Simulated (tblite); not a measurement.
# Mg3ZnO4 with GFN2-xTB from a Python script

These are simulated results from tblite 0.8.0, not measurements. The cell began as a database structure and was relaxed with r2SCAN in plane waves (unnamed code). It may be hypothetical. All runs are without spin polarisation.

Space group Cmmm (No. 65), orthorhombic; a = 5.965 Å, b = 8.440 Å, c = 2.987 Å in the conventional setting, 9.40 Å³ an atom. Mg has 6 O at 2.09 Å; Mg has 6 O at 2.11 Å; Zn has 6 O at 2.13 Å; O has 5 Mg at 2.09–2.11 Å and 1 Zn at 2.13 Å; O has 4 Mg at 2.09–2.11 Å and 2 Zn at 2.13 Å.

tblite solves periodic systems at the zone centre alone, so the script builds a cluster of 2×1×3 conventional cells (96 atoms), which folds in a coarse mesh of k points.

Input script:

```python
import json
from ase import Atoms
from ase.build import make_supercell
from ase.units import Bohr, GPa, Hartree
from tblite.interface import Calculator

atoms = Atoms(['Mg', 'Mg', 'Mg', 'Zn', 'O', 'O', 'O', 'O'],
              cell=[[2.98258301, -4.2200891, 0.0], [2.98258301, 4.2200891, 0.0], [0.0, 0.0, 2.98715938]],
              scaled_positions=[[0.5, 0.5, 0.0], [0.0, 0.5, 0.5], [0.5, 0.0, 0.5], [0.0, 0.0, 0.0], [0.252636672, 0.747363328, 0.0], [0.74524051, 0.74524051, 0.5], [0.25475949, 0.25475949, 0.5], [0.747363328, 0.252636672, 0.0]],
              pbc=True)
cluster = make_supercell(atoms, [[2, 2, 0], [-1, 1, 0], [0, 0, 3]])
calc = Calculator('GFN2-xTB', cluster.numbers, cluster.positions / Bohr, lattice=cluster.cell[:] / Bohr, periodic=cluster.pbc)
calc.set('temperature', 0.02 / Hartree)
calc.set('max-iter', 150)
res = calc.singlepoint()
levels = res.get('orbital-energies') * Hartree
nv = round(res.get('orbital-occupations').sum() / 2)
cells = len(cluster) // len(atoms)
out = {'energy_per_cell': res.get('energy') * Hartree / cells, 'homo': levels[nv - 1], 'lumo': levels[nv],
       'stress': (-res.get('virial') * Hartree / cluster.get_volume() / GPa).tolist(), 'charges': res.get('charges')[:len(atoms)].tolist(), 'electrons': 2 * nv / cells}
json.dump(out, open('results.json', 'w'))
for key, value in out.items():
    print(key, value)
```

Command: `python run.py`. It took 29 s on 1 thread of Arm Neoverse V1, on a shared host, peak memory 0.14 GiB.

What it printed:

```
------------------------------------------------------------
  cycle        total energy    energy error   density error
------------------------------------------------------------
      1     -202.2196480908  -2.0250354E+02   5.5455166E-01
      2     -217.1472536981  -1.4927606E+01   4.2154927E-01
      3     -213.1432236409   4.0040301E+00   5.0444377E-01
      4     -227.0713764201  -1.3928153E+01   2.4427187E-01
      5     -226.1853923292   8.8598409E-01   3.6657611E-01
      6     -228.4841638054  -2.2987715E+00   1.7828021E-01
      7     -229.1618289661  -6.7766516E-01   1.3369159E-01
      8     -229.1759442378  -1.4115272E-02   1.3081287E-01
      9     -228.8856465919   2.9029765E-01   1.5614536E-01
     10     -229.0797429859  -1.9409639E-01   1.2838965E-01
     11     -229.1323931852  -5.2650199E-02   1.2162174E-01
     12     -229.1546750701  -2.2281885E-02   1.1365292E-01
     13     -229.1992063167  -4.4531247E-02   1.0262980E-01
     14     -229.3825408295  -1.8333451E-01   4.5653561E-02
     15     -229.3901826701  -7.6418406E-03   4.2412573E-02
     16     -229.3932439767  -3.0613065E-03   4.1383748E-02
     17     -229.3943814973  -1.1375206E-03   4.0838412E-02
     18     -229.3934324615   9.4903577E-04   4.1390809E-02
     19     -229.3893714519   4.0610096E-03   4.3791095E-02
     20     -229.3856975266   3.6739253E-03   4.6017096E-02
     21     -229.3826188606   3.0786660E-03   4.7694111E-02
     22     -229.3832084366  -5.8957592E-04   4.7456484E-02
     23     -229.3834823900  -2.7395345E-04   4.7402999E-02
     24     -229.3848236530  -1.3412630E-03   4.6428587E-02
     25     -229.3866261914  -1.8025385E-03   4.5792986E-02
     26     -229.3867724862  -1.4629481E-04   4.4288590E-02
     27     -229.3913860792  -4.6135929E-03   3.9278833E-02
     28     -229.3921069496  -7.2087045E-04   3.7789543E-02
     29     -229.3962618163  -4.1548667E-03   2.7095835E-02
     30     -229.3809492987   1.5312518E-02   1.4097952E-02
     31     -229.3826074447  -1.6581460E-03   1.3988915E-02
     32     -229.3818892521   7.1819263E-04   1.9912665E-02
     33     -229.4062477058  -2.4358454E-02   1.9059796E-02
     34     -229.3992347265   7.0129793E-03   2.6297198E-02
     35     -229.4011993463  -1.9646198E-03   2.4676946E-02
     36     -229.4065669171  -5.3675708E-03   1.8548230E-02
     37     -229.4079160097  -1.3490926E-03   1.7427611E-02
     38     -229.4056671706   2.2488390E-03   2.2327919E-02
     39     -229.4056717045  -4.5338435E-06   2.2322801E-02
     40     -229.4090411721  -3.3694676E-03   1.8714022E-02
     41     -229.4082027452   8.3842684E-04   2.0670233E-02
     42     -229.4087528619  -5.5011662E-04   1.9711509E-02
     43     -229.4094183419  -6.6548006E-04   1.7704664E-02
     44     -229.4098329592  -4.1461723E-04   1.8497253E-02
     45     -229.4096176200   2.1533921E-04   1.9394856E-02
     46     -229.4103408510  -7.2323105E-04   1.7070586E-02
     47     -229.4105714462  -2.3059521E-04   1.6861092E-02
     48     -229.4106346491  -6.3202886E-05   1.7114320E-02
     49     -229.4100753798   5.5926925E-04   1.5874363E-02
     50     -229.4015066645   8.5687153E-03   1.6472370E-02
[... 5 lines left out ...]
     56     -229.4109123258  -5.9903471E-03   1.3223800E-02
     57     -229.4112962290  -3.8390318E-04   1.3004183E-02
     58     -229.4111132178   1.8301125E-04   1.2720559E-02
     59     -229.4127672464  -1.6540287E-03   1.2821866E-02
     60     -229.4134212506  -6.5400413E-04   1.2971580E-02
     61     -229.4137161418  -2.9489129E-04   1.3058550E-02
     62     -229.4147805050  -1.0643632E-03   1.3894193E-02
     63     -229.4152385466  -4.5804159E-04   1.5409908E-02
     64     -229.4150860588   1.5248784E-04   1.6412646E-02
     65     -229.4152592704  -1.7321165E-04   1.5803679E-02
     66     -229.4153610017  -1.0173123E-04   1.5925218E-02
     67     -229.4150777039   2.8329781E-04   1.7157401E-02
     68     -229.4150874777  -9.7738865E-06   1.7131317E-02
     69     -229.4155407323  -4.5325456E-04   1.5830839E-02
     70     -229.4155170193   2.3713024E-05   1.6100440E-02
     71     -229.4152457413   2.7127793E-04   1.7091692E-02
     72     -229.4156672395  -4.2149816E-04   1.5731096E-02
     73     -229.4158536646  -1.8642513E-04   1.4607085E-02
     74     -229.4158589591  -5.2944485E-06   1.4737251E-02
     75     -229.4158562994   2.6597093E-06   1.4770276E-02
     76     -229.4157616102   9.4689187E-05   1.3421205E-02
     77     -229.4155263700   2.3524018E-04   1.2805272E-02
     78     -229.4153533363   1.7303370E-04   1.2537085E-02
     79     -229.4152868764   6.6459922E-05   1.2366213E-02
     80     -229.4149774600   3.0941642E-04   1.2053555E-02
     81     -229.4137844033   1.1930567E-03   1.1507711E-02
     82     -229.4139593509  -1.7494761E-04   1.1532789E-02
     83     -229.4139005838   5.8767122E-05   1.1498608E-02
     84     -229.4123120708   1.5885129E-03   1.1343116E-02
     85     -229.4135704076  -1.2583367E-03   1.1351060E-02
     86     -229.4152400398  -1.6696323E-03   1.1974909E-02
     87     -229.4154698428  -2.2980295E-04   1.2166453E-02
     88     -229.4155103663  -4.0523459E-05   1.2206299E-02
     89     -229.4159324867  -4.2212047E-04   1.2754457E-02
     90     -229.4159557508  -2.3264082E-05   1.2800562E-02
     91     -229.4159357477   2.0003075E-05   1.2756194E-02
     92     -229.4159200298   1.5717921E-05   1.2697902E-02
     93     -229.4159626844  -4.2654586E-05   1.2770445E-02
     94     -229.4159213377   4.1346674E-05   1.2691416E-02
     95     -229.4153862324   5.3510531E-04   1.1979252E-02
     96     -229.4148475494   5.3868303E-04   1.1595843E-02
     97     -229.4147762962   7.1253202E-05   1.1561825E-02
     98     -229.4147044077   7.1888459E-05   1.1527752E-02
     99     -229.4143968544   3.0755334E-04   1.1408998E-02
    100     -229.4130724628   1.3243916E-03   1.1206914E-02
    101     -229.4131728914  -1.0042856E-04   1.1209255E-02
    102     -229.4131456145   2.7276814E-05   1.1214405E-02
    103     -229.4106286595   2.5169550E-03   1.1564064E-02
    104     -229.4085903532   2.0383063E-03   1.2142917E-02
    105     -229.4085915957  -1.2425403E-06   1.2142556E-02
    106     -229.4092648179  -6.7322219E-04   1.1949126E-02
    107     -229.4097119841  -4.4716615E-04   1.1831071E-02
    108     -229.4099490892  -2.3710515E-04   1.1772743E-02
    109     -229.4100793628  -1.3027361E-04   1.1741753E-02
    110     -229.4116533479  -1.5739850E-03   1.1442650E-02
    111     -229.4119714229  -3.1807502E-04   1.1398466E-02
    112     -229.4119833901  -1.1967228E-05   1.1396697E-02
    113     -229.4127397504  -7.5636033E-04   1.1366637E-02
    114     -229.4127726631  -3.2912639E-05   1.1365586E-02
    115     -229.4120844937   6.8816940E-04   1.1426619E-02
    116     -229.4127607403  -6.7624659E-04   1.1374460E-02
    117     -229.4126982356   6.2504716E-05   1.1376243E-02
    118     -229.4127316585  -3.3422945E-05   1.1373981E-02
    119     -229.4125701469   1.6151156E-04   1.1385202E-02
    120     -229.4128944059  -3.2425895E-04   1.1338524E-02
    121     -229.4140360639  -1.1416580E-03   1.1440296E-02
    122     -229.4140768965  -4.0832674E-05   1.1455709E-02
    123     -229.4145420559  -4.6515937E-04   1.1605087E-02
    124     -229.4144699552   7.2100671E-05   1.1556684E-02
    125     -229.4144595941   1.0361115E-05   1.1527213E-02
    126     -229.4152142655  -7.5467141E-04   1.2007470E-02
    127     -229.4150990273   1.1523823E-04   1.1911920E-02
    128     -229.4149922215   1.0680577E-04   1.1840600E-02
    129     -229.4151863948  -1.9417332E-04   1.1964334E-02
    130     -229.4147948931   3.9150173E-04   1.1698679E-02
    131     -229.4139149858   8.7990727E-04   1.1396003E-02
    132     -229.4140068130  -9.1827193E-05   1.1413101E-02
    133     -229.4116076449   2.3991681E-03   1.1387285E-02
    134     -229.4076505396   3.9571053E-03   1.2514664E-02
    135     -229.4067007048   9.4983475E-04   1.2836220E-02
    136     -229.4073441727  -6.4346790E-04   1.2619328E-02
    137     -229.4086883152  -1.3441424E-03   1.2205216E-02
    138     -229.4078267570   8.6155819E-04   1.2496534E-02
    139     -229.4096112089  -1.7844520E-03   1.1954976E-02
    140     -229.4115618385  -1.9506296E-03   1.1548489E-02
    141     -229.4128934258  -1.3315873E-03   1.1415266E-02
    142     -229.4127733976   1.2002822E-04   1.1404769E-02
    143     -229.4152630650  -2.4896675E-03   1.2069721E-02
    144     -229.4154397669  -1.7670191E-04   1.2234863E-02
    145     -229.4155864833  -1.4671636E-04   1.2365856E-02
    146     -229.4155423845   4.4098765E-05   1.2315673E-02
    147     -229.4153039923   2.3839222E-04   1.2071077E-02
    148     -229.4148320134   4.7197896E-04   1.1727920E-02
    149     -229.4139475314   8.8448191E-04   1.1397146E-02
    150     -229.4124116737   1.5358577E-03   1.1315422E-02
------------------------------------------------------------

 total:                                  27.887 sec
tblite.exceptions.TBLiteRuntimeError: SCF not converged in 150 cycles
```

The self-consistent cycle didn't converge within its limit, so this run gives no property of the crystal.

xTB was fitted mostly to molecules, and a small cluster samples few k points, so gaps, pressures and kinks along a curve can be far from a solid's.
